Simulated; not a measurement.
# TiS2 (P-3m1): convergence with smearing width

Aim: find how far smearing width must go before the results for TiS2 settle, at PBE. This setting moves, with any that are tied to it; all else stays.

All numbers are computed with an electronic-structure code; they aren't measurements. Logs are shortened: lines on timing, memory, paths and dates and some standing lists are left out, and cuts for length are marked.

## (1) Starting point

It takes space group P-3m1 (No. 164, trigonal). The conventional cell has a = 3.412 Å, b = 3.412 Å, c = 5.695 Å, α = 90.00°, β = 90.00°, γ = 120.00°. Ti (site symmetry -3m) has 6 S at 2.43 Å as nearest neighbours. S (site symmetry 3m) has 3 Ti at 2.43 Å as nearest neighbours.

## (2) With smearing width 0.3 eV

input.yaml

```yaml
crystal:
  lattice:
    - [3.412, 0.0, 0.0]
    - [-1.706, 2.9548786777, 0.0]
    - [0.0, 0.0, 5.695]
  atoms:
    - { symbol: Ti, position: [0.0, 0.0, 0.0] }
    - { symbol: S, position: [0.6666666667, 0.3333333333, 0.75] }
    - { symbol: S, position: [0.3333333333, 0.6666666667, 0.25] }
hamiltonian:
  xc: pbe
  pseudopotentials: { kind: nc, accuracy: standard }
kpoints:
  mp_grid: { grid: [8, 8, 4] }
scf:
  occupations: { method: fermi_dirac, width: 0.3 }
output:
  forces: true
  stress: true
  eigenvalues: true
```

Potentials or basis: PseudoDojo standard (PBE files).

Started as:

```console
$ dft run input.yaml --threads 2 --pin off --max-ram 5632MiB --backend cpu --events-out ev --progress --plain --runs-dir out
```

Wall time 9.8 s (2 threads of Intel Xeon at 2.50GHz (Skylake/Cascade Lake), shared host); peak memory 0.45 GiB.

What came out:

| Quantity | Value |
| --- | --- |
| Free energy | -2217.9805 eV |
| Pressure | 0.6 GPa |
| Largest force | 0.072 eV/Å |
| Band gap on the k mesh | none (metal or under the smearing width) |

## (3) With smearing width 0.2 eV

input.yaml: that of step 2 with these lines changed.

```diff
@@ -15,3 +15,3 @@
 scf:
-  occupations: { method: fermi_dirac, width: 0.3 }
+  occupations: { method: fermi_dirac, width: 0.2 }
 output:
```

Potentials or basis: PseudoDojo standard (PBE files).

Started as:

```console
$ dft run input.yaml --threads 2 --pin off --max-ram 5632MiB --backend cpu --events-out ev --progress --plain --runs-dir out
```

Run time: 9.4 s. Hardware: 2 threads of Intel Xeon at 2.50GHz (Skylake/Cascade Lake), shared host; peak memory 0.45 GiB.

What came out:

- Free energy: -2217.9045 eV
- Pressure: 0.4 GPa
- Largest force: 0.104 eV/Å
- Band gap on the k mesh: none (metal or under the smearing width)

## (4) With smearing width 0.15 eV

input.yaml: that of step 3 with these lines changed.

```diff
@@ -15,3 +15,3 @@
 scf:
-  occupations: { method: fermi_dirac, width: 0.2 }
+  occupations: { method: fermi_dirac, width: 0.15 }
 output:
```

Started as:

```console
$ dft run input.yaml --threads 2 --pin off --max-ram 5632MiB --backend cpu --events-out ev --progress --plain --runs-dir out
```

It took 9.2 s on 2 threads of Intel Xeon at 2.50GHz (Skylake/Cascade Lake), shared host; peak memory 0.45 GiB.

Results:

```
Free energy            : -2217.8832 eV
Pressure               : 0.4 GPa
Largest force          : 0.115 eV/Å
Band gap on the k mesh : none (metal or under the smearing width)
```

## (5) With smearing width 0.1 eV

input.yaml: that of step 4 with these lines changed.

```diff
@@ -15,3 +15,3 @@
 scf:
-  occupations: { method: fermi_dirac, width: 0.15 }
+  occupations: { method: fermi_dirac, width: 0.1 }
 output:
```

Started as:

```console
$ dft run input.yaml --threads 2 --pin off --max-ram 5632MiB --backend cpu --events-out ev --progress --plain --runs-dir out
```

It took 8.7 s on 2 threads of Intel Xeon at 2.50GHz (Skylake/Cascade Lake), shared host; peak memory 0.45 GiB.

What came out:

```
Free energy            : -2217.8694 eV
Pressure               : 0.4 GPa
Largest force          : 0.124 eV/Å
Band gap on the k mesh : none (metal or under the smearing width)
```

## (6) With smearing width 0.05 eV

input.yaml: that of step 5 with these lines changed.

```diff
@@ -15,3 +15,3 @@
 scf:
-  occupations: { method: fermi_dirac, width: 0.1 }
+  occupations: { method: fermi_dirac, width: 0.05 }
 output:
```

Potentials or basis: PseudoDojo standard (PBE files).

Started as:

```console
$ dft run input.yaml --threads 2 --pin off --max-ram 5632MiB --backend cpu --events-out ev --progress --plain --runs-dir out
```

Wall time 8.6 s (2 threads of Intel Xeon at 2.50GHz (Skylake/Cascade Lake), shared host); peak memory 0.45 GiB.

Results (log left out):

* Free energy: -2217.8610 eV
* Pressure: 0.4 GPa
* Largest force: 0.134 eV/Å
* Band gap on the k mesh: none (metal or under the smearing width)

## (7) With smearing width 0.025 eV

input.yaml: that of step 6 with these lines changed.

```diff
@@ -15,3 +15,3 @@
 scf:
-  occupations: { method: fermi_dirac, width: 0.05 }
+  occupations: { method: fermi_dirac, width: 0.025 }
 output:
```

Started as:

```console
$ dft run input.yaml --threads 2 --pin off --max-ram 5632MiB --backend cpu --events-out ev --progress --plain --runs-dir out
```

Run time: 8.6 s. Hardware: 2 threads of Intel Xeon at 2.50GHz (Skylake/Cascade Lake), shared host; peak memory 0.45 GiB.

It converged, with:

- Free energy: -2217.8589 eV
- Pressure: 0.4 GPa
- Largest force: 0.139 eV/Å
- Band gap on the k mesh: none (metal or under the smearing width)

## (8) With smearing width 0.01 eV

input.yaml: that of step 7 with these lines changed.

```diff
@@ -15,3 +15,3 @@
 scf:
-  occupations: { method: fermi_dirac, width: 0.025 }
+  occupations: { method: fermi_dirac, width: 0.01 }
 output:
```

Started as:

```console
$ dft run input.yaml --threads 2 --pin off --max-ram 5632MiB --backend cpu --events-out ev --progress --plain --runs-dir out
```

It took 9.2 s on 2 threads of Intel Xeon at 2.50GHz (Skylake/Cascade Lake), shared host; peak memory 0.45 GiB.

It converged, with:

```yaml
Free_energy: -2217.8585 eV
Pressure: 0.4 GPa
Largest_force: 0.139 eV/Å
Band_gap_on_the_k_mesh: none (metal or under the smearing width)
```

## (9) With smearing width 0.005 eV

input.yaml: that of step 8 with these lines changed.

```diff
@@ -15,3 +15,3 @@
 scf:
-  occupations: { method: fermi_dirac, width: 0.01 }
+  occupations: { method: fermi_dirac, width: 0.005 }
 output:
```

Potentials or basis: PseudoDojo standard (PBE files).

Started as:

```console
$ dft run input.yaml --threads 2 --pin off --max-ram 5632MiB --backend cpu --events-out ev --progress --plain --runs-dir out
```

What it wrote:

```text
Warning: RAYON_NUM_THREADS=2 ignored (pool sized by the plan → 2); use --threads N
Engine: dft, x86_64-unknown-linux-gnu
Pseudopotentials: kind: nc
Pseudopotential: Ti, nc, valence charge 12, recommended cutoff 1142.878222 eV (normal), Ti.nc.paw (PseudoDojo's, or run here from an input of PseudoDojo's; its table is named by hamiltonian.pseudopotentials.accuracy)
Pseudopotential: S, nc, valence charge 6, recommended cutoff 770 eV (normal), S.nc.paw (PseudoDojo's, or run here from an input of PseudoDojo's; its table is named by hamiltonian.pseudopotentials.accuracy)
Functional definition: PBE
  parameter kappa = 0.804
  parameter beta = 0.06672455060314922
  exchange = pbe_x(kappa = kappa, mu = beta*pi^2/3)
  correlation = pbe_c(beta = beta)
Crystal: 3 atoms, lattice volume = 57.417 Å³
Basis set: ecut = 1142.878222 eV, 5071 PW (Γ), exchange–correlation on 80×80×128 points (8 copies of the dense FFT grid, shifted against one another)
Bands: 16, of which v1, the nominal top of the filled ones, is band 12 counted from 1 (11 counted from 0)
Symmetry: 12 space group operations
Space group: P-3m1 (ITA 164), of the structure as read, at distance tolerance 3.9e-5 Å
k-points: 35 of 256
Non-local potential: Ti, projectors of the file, l = 0: 2, l = 1: 2, l = 2: 2
Non-local potential: S, projectors of the file, l = 0: 2, l = 1: 2, l = 2: 2
Initial density: superposition of atomic densities (chi_scale 0.1, normalization cell, long waves kept (reshape's long-wave potential 0.06 eV rms))
Initial wavefunctions: pseudopotential atomic-orbital guess
Functional: x = pbe(κ = 0.804, μ = 0.2195149727645171), c = pbe(β = 0.06672455060314922)
SCF iter   1: F=—  HF=-2219.413487 eV  |F-HF|=—  |Δ(HF+E_count)|=         —  Δρ=8.55e-2  dr2=1.22e1  ethr=3.10e-3  ⟨swp⟩=6.6  Hψ=3390  notcnv=0
preconditioner: auto → none  [insulator: Δε(μ)=0.021 eV  Ē_g=6.393 eV  σ=0.005 eV  W_gap=0.63  n_scr=10 (ndim 8)  ℏωp=19.6 eV  f_vac=0.000  D(μ)=2.56/eV (n_scr^D=22)  ε∞_Penn≈10.4]
SCF iter   2: F=—  HF=-2226.149375 eV  |F-HF|=—  |Δ(HF+E_count)|=    6.74e0  Δρ=1.57e-1  dr2=3.70e1  ethr=3.10e-3  ⟨swp⟩=6.7  Hψ=2222  notcnv=0  defer=4  recentre
SCF iter   3: F=—  HF=-2218.109023 eV  |F-HF|=—  |Δ(HF+E_count)|=    8.04e0  Δρ=4.53e-2  dr2=1.65e0  ethr=3.10e-3  ⟨swp⟩=5.2  Hψ=2063  notcnv=0
SCF iter   4: F=—  HF=-2217.871870 eV  |F-HF|=—  |Δ(HF+E_count)|=   2.37e-1  Δρ=1.45e-2  dr2=8.18e-2  ethr=3.10e-3  ⟨swp⟩=3.7  Hψ=1334  notcnv=0
SCF iter   5: F=—  HF=-2217.942490 eV  |F-HF|=—  |Δ(HF+E_count)|=   7.06e-2  Δρ=2.91e-2  dr2=8.54e-1  ethr=3.41e-4  ⟨swp⟩=3.5  Hψ=1259  notcnv=0  recentre
SCF iter   6: F=—  HF=-2217.864086 eV  |F-HF|=—  |Δ(HF+E_count)|=   7.84e-2  Δρ=7.22e-3  dr2=4.09e-2  ethr=3.41e-4  ⟨swp⟩=3.2  Hψ=1063  notcnv=0  defer=2
SCF iter   7: F=—  HF=-2217.861156 eV  |F-HF|=—  |Δ(HF+E_count)|=   2.93e-3  Δρ=4.87e-3  dr2=2.22e-2  ethr=1.71e-4  ⟨swp⟩=1.3  Hψ=664  notcnv=0  defer=2
SCF iter   8: F=—  HF=-2217.858362 eV  |F-HF|=—  |Δ(HF+E_count)|=   2.79e-3  Δρ=7.70e-4  dr2=6.25e-4  ethr=9.24e-5  ⟨swp⟩=2.4  Hψ=867  notcnv=0  defer=2
SCF iter   9: F=—  HF=-2217.858332 eV  |F-HF|=—  |Δ(HF+E_count)|=   2.94e-5  Δρ=4.37e-4  dr2=1.96e-4  ethr=2.60e-6  ⟨swp⟩=2.4  Hψ=949  notcnv=0  defer=3
SCF iter  10: F=—  HF=-2217.858315 eV  |F-HF|=—  |Δ(HF+E_count)|=   1.68e-5  Δρ=1.01e-4  dr2=1.02e-5  ethr=8.18e-7  ⟨swp⟩=1.8  Hψ=624  notcnv=0  defer=2
SCF iter  11: F=—  HF=-2217.858395 eV  |F-HF|=—  |Δ(HF+E_count)|=   8.00e-5  Δρ=1.94e-5  dr2=2.84e-7  ethr=4.24e-8  ⟨swp⟩=2.1  Hψ=742  notcnv=0  defer=2
SCF iter  12: F=-2217.858395 eV  HF=-2217.858395 eV  |F-HF|=2.04e-8  |Δ(HF+E_count)|=   4.06e-8  Δρ=6.34e-6  dr2=2.30e-8  ethr=4.17e-10  ⟨swp⟩=7.8  Hψ=2945  notcnv=0
SCF 1 converged in 12 iterations: F = -2217.858395 eV  dr2 = 2.30e-8
SCF converged after 12 iterations
Free energy (F): -2217.858395 eV
Harris-Foulkes:  -2217.858395 eV  (|F-HF|=2.04e-8)
Internal energy: -2217.858298 eV  (E = F + TS)
E sigma→0 (E₀):  -2217.858347 eV
Entropy (-TS):   -0.000097 eV (-0.032 meV/atom)
Fermi energy:    7.811149 eV
--- Per-component energies (eV) ---
  E_band       = -214.431173
  E_kinetic    = 840.876848
  E_local      = -1999.623755  (includes V_loc(G=0)·N_el)
  E_nonlocal   = 101.819429
  E_hartree    = 636.171293
  E_xc         = -408.000646
  E_vxc        = -429.851690  (∫ρ·V_xc dr)
  E_ewald      = -1389.101467
  E_smearing   = -0.000097  (= −TS)
  E_closure    = -0.000000  (closes the sum)
  Σ components = -2217.858395   (vs F -2217.858395, Δ=0.00e0)
--- Forces (eV/Å), atoms counted from 1 ---
  atom   1  Ti     0.00000000     0.00000000     0.00000000
  atom   2  S     -0.00000000    -0.00000000     0.13836598
  atom   3  S      0.00000000     0.00000000    -0.13836598
  max |Σ_I F_I| component: 1.85e-17 eV/Å
--- Stress (GPa, compression-positive) ---
        0.080154       0.000000       0.000000
        0.000000       0.080154       0.000000
        0.000000       0.000000       1.111134
  P = ⅓ Tr σ = 0.4238 GPa (4.238 kbar)
--- Band table (eV; the first three rows and the last of 35) ---
  k-point 0: bands = ["-49.8352", "-26.0709", "-26.0244", "-26.0244", "-5.9252", "-4.2441", "2.4964", "5.0560", "5.0560", "7.8015", "7.8950", "7.8950", "8.3182", "8.3182", "8.7321", "11.2710"]
  k-point 1: bands = ["-49.8352", "-26.0710", "-26.0244", "-26.0244", "-5.7783", "-4.5015", "3.0629", "5.0780", "5.0780", "6.6499", "7.8048", "7.8048", "8.3099", "8.3099", "9.1539", "11.4196"]
  k-point 2: bands = ["-49.8352", "-26.0710", "-26.0244", "-26.0244", "-5.5501", "-4.8322", "4.0109", "5.1007", "5.1007", "5.3941", "7.7192", "7.7192", "8.3003", "8.3003", "9.3173", "11.5695"]
  k-point 34: bands = ["-49.8221", "-26.1283", "-26.0936", "-26.0430", "-4.1254", "-4.0107", "3.1666", "3.4531", "4.3830", "4.8217", "5.5569", "5.8335", "8.7954", "9.3683", "9.3790", "11.1378"]
```

Run time: 11 s. Hardware: 2 threads of Intel Xeon at 2.50GHz (Skylake/Cascade Lake), shared host; peak memory 0.45 GiB.

Results:

```yaml
Free_energy: -2217.8584 eV
Pressure: 0.4 GPa
Largest_force: 0.138 eV/Å
Band_gap_on_the_k_mesh: none (metal or under the smearing width)
```

## (10) The series at a glance

```csv
smearing width,"energy less the tightest run, at zero smearing (meV/atom)",pressure (GPa),largest force (eV/Å),SCF cycles,CPU time (s),peak memory (GiB)
0.3 eV,10.58,0.64,0.072,10,17,0.45
0.2 eV,1.99,0.41,0.104,9,15,0.45
0.15 eV,0.26,0.37,0.115,9,15,0.45
0.1 eV,-0.09,0.37,0.124,9,14,0.45
0.05 eV,0.08,0.41,0.134,9,14,0.45
0.025 eV,0.00,0.43,0.139,9,14,0.45
0.01 eV,-0.01,0.43,0.139,9,14,0.45
0.005 eV,0.00,0.42,0.138,12,17,0.45
```

Against the tightest run, the energy stays within 1 meV/atom from 0.15 eV on; the pressure stays within 0.1 GPa from 0.2 eV on; the largest force stays within 0.005 eV/Å from 0.05 eV on. Narrower smearing needs a denser k mesh, so at a fixed mesh the narrowest width isn't the most accurate. The tightest run that finished is the yardstick and may itself not be fully converged.
